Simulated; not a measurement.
The system is NiPt.

```
Pt Ni
1.0
     1.35360    0.78150    4.22965
    -1.35360    0.78150    4.22965
     0.00000   -1.56300    4.22965
Pt Ni
1 1
Direct
  0.50000 0.50000 0.50000
  0.00000 0.00000 0.00000
```

The cell comes from a database or a generator and needn't be the stable form of this composition.

Base run:

- Program: an electronic-structure code
- Functional: LDA
- Potentials or basis: all-electron LAPW, scalar-relativistic
- Cutoff: 289 eV
- Density cutoff: 1157 eV
- Basis error allowed: 0.001 eV/atom
- k mesh: 11 × 11 × 11
- Occupations: fermi-dirac, width 0.05 eV
- Spin: collinear spin, ferromagnetic start
- Starting moments: [0.0, 1.0] μB

Its results: pressure -13.3 GPa; net moment 1.00 μB per cell; site moments Pt +0.24; Ni +0.78 μB.

Q: The run is repeated on the same cell with these changes: functional from LDA to r2SCAN. What comes out?

A: Pressure -0.3 GPa; net moment 1.12 μB per cell; site moments Pt +0.17; Ni +1.02 μB.

Not every run made on this cell is shown here.

Wall times with 2 atoms in the input: LDA band structure, 90 s; r2SCAN band structure, 2.5 min. They ran on 2 threads of AMD EPYC 7R43 (Zen 3). The times give a sense of scale, and aren't a controlled comparison. The hosts were shared, and the program was a development build.
